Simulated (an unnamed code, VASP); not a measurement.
MgO2 in VASP and in the unnamed code

```xyz
3
Lattice="-1.6194 1.6194 2.8875 1.6194 -1.6194 2.8875 1.6194 1.6194 -2.8875" Properties=species:S:1:pos:R:3 pbc="T T T"
Mg    0.0000    0.0000    0.0000
O     0.0000    0.0000    2.2563
O     0.0000    0.0000    3.5187
```

Alike in both runs: task single point; functional PBE; k mesh 8 × 8 × 8; occupations gaussian, width 0.1 eV; no spin polarisation.

```csv
,VASP,unnamed code
version,VASP 6.6.1,unnamed code
potentials or method,"VASP PAW PBE potentials, release 64 (Mg, O)","scalar-relativistic, plane waves, PAW"
plane-wave cutoff (eV),520,420
valence electrons in the cell,14,22
```

The unnamed code gave:

| Property | Result |
| --- | --- |
| gap on the k mesh at the Fermi level (eV) | 0.62 |
| least direct gap on the mesh (eV) | 0.92 |
| pressure (GPa) | 17.7 |
| largest component of the traceless stress (GPa) | 60.75 |
| rms of the force components (eV/Å) | 5.646 |

Task: Which values does VASP return?

Result: gap on the k mesh at the Fermi level (eV): 0.58; least direct gap on the mesh (eV): 0.88; pressure (GPa): 18.5; largest component of the traceless stress (GPa): 63.65; rms of the force components (eV/Å): 5.985.

Atom by atom the forces differ by 0.339 eV/Å (rms over components). With one functional, cell and mesh, what is left measures potentials, basis and numerics. The two sets of potentials don't hold the same shells in valence.

Caveats: so large a pressure means that the cell lies far from this level's equilibrium, or that cutoff or potentials fall short (VASP); forces of over 1 eV/Å show positions far from the minimum, so gaps and moduli don't describe the material at rest. A k mesh can miss the band edges.

Cost of the runs:

|  | VASP | unnamed code |
| --- | --- | --- |
| wall time | not given | 0.81 s |
| run on | 1 core | 1 thread |
| processor | AMD EPYC 9R45 (Zen 5) | not recorded |
| launch command | `mpirun -np 1 vasp_std > vasp.out` | `dft run input.yaml --threads 1 --pin off --max-ram 1331MiB --backend cpu --events-out ev --progress --plain --runs-dir out` |

Each run was timed once on a host shared with other jobs, which can slow it. A run may also have computed things that aren't shown. The unnamed code was a development build. These times show the scale of the cost.
